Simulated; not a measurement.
BiSe: levels along high-symmetry lines

```xyz
4
Lattice="2.9586 -2.9493 0.0000 2.9586 2.9493 0.0000 -1.2332 0.0000 18.0684" Properties=species:S:1:pos:R:3 pbc="T T T"
Bi    0.9246    0.0000   10.7719
Bi    3.7593    0.0000    7.2965
Se    3.7890    0.0000   10.3097
Se    0.8949    0.0000    7.7587
```

Atoms are numbered in the order listed.

The conventional cell has a = 5.917 Å, b = 5.899 Å, c = 18.110 Å, α = 90.00°, β = 93.90°, γ = 90.00°. Bi (atom 1) has 5 Se at 2.90 to 3.09 Å as nearest neighbours. Se (atom 3) has 5 Bi at 2.90 to 3.09 Å as nearest neighbours.

Structure from Materials Project entry mp-1063755 (possibly hypothetical), not relaxed further.

Spin–orbit coupling is left out, though it moves levels of the heavy atoms by tenths of an eV or more.

Computed with DFT, PBEsol, all-electron LAPW, scalar-relativistic.

Settings: a Γ-centred 10×10×3 k mesh, Fermi–Dirac smearing of 0.05 eV, basis error target 0.5 meV/atom, no spin polarisation.

Points in fractions of the reciprocal vectors of this cell: Γ (0, 0, 0), C (-0.5, 0.5, 0), C2 (-0.5, -0.5, 0), Y2 (-0.5, -0.5, 0), M2 (-0.5, -0.5, 0.5), D (-0.506, -0.494, 0.5), D2 (-0.494, 0.494, 0.5), A (0, 0, 0.5). The path joins them by straight lines in the order Γ–C–C2–Y2–Γ–M2–D–D2–A; legs that retrace an earlier one aren't tabulated. Energies are in eV from the Fermi level.

List the levels at Y2 between -14 and 6 eV.

-13.14 (×2), -10.71 (×2), -6.12, -6.10, -5.10, -5.07, -3.06 (×2), 0.95 (×2), 2.60 (×2), 3.28, 3.28, 5.98.

List the levels at D2 between -14 and 6 eV.

-13.14 (×2), -10.71 (×2), -6.12, -6.09, -5.10, -5.07, -3.06 (×2), 0.95 (×2), 2.60, 2.61, 3.27, 3.28, 5.97, 6.00.

List the levels at Γ between -14 and 6 eV.

-13.85, -10.16, -9.14, -4.88, -4.17, -4.16, -3.27, -3.25, -1.52, -1.03, 1.83, 2.55, 2.90, 3.34, 3.51, 3.63, 3.67, 3.87, 4.56, 4.71.

What is the band gap?

none: bands cross the Fermi level, a metal.

Cost: the run behind this (4 atoms in its input) took 6.8 min of wall time on one thread (processor not recorded). The program was a development build.
